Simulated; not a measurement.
Computed with DFT PBE, scalar-relativistic, plane waves, PAW.

Cutoff 420 eV; k points 10×10×6 on the computed 4-atom cell (Γ-centred); Gaussian smearing, width 0.10 eV; no spin polarisation.

```xyz
4
Lattice="3.4680 0.0000 0.0000 0.0000 3.4680 0.0000 0.0000 0.0000 6.6030" Properties=species:S:1:pos:R:3 pbc="T T T"
Zr    0.0000    1.7340    4.2589
Zr    1.7340    0.0000    2.3441
Ag    0.0160    1.7317    0.6513
Ag    1.7340    0.0000    5.9097
```

Task: Is this geometry at equilibrium? Which atom feels the largest force?

Result: It isn't. Atom 3 (Ag) feels (-0.10, 0.01, 0.71) eV/Å, 0.717 eV/Å in size.

Task: Give all forces and the stress.

Result:
```tsv
atom	Fx	Fy	Fz
Zr1	0.005	-0.001	-0.203
Zr2	0.039	-0.006	0.026
Ag3	-0.099	0.014	0.710
Ag4	0.054	-0.008	-0.534
```
Stress (GPa, compression positive):
```
 2.58  0.00 -0.02
 0.00  2.59  0.00
-0.02  0.00  2.94
```

Time and hardware: the PBE single point behind this (4 atoms in its input) took 48 s on one thread (processor not recorded). The program was a development build.
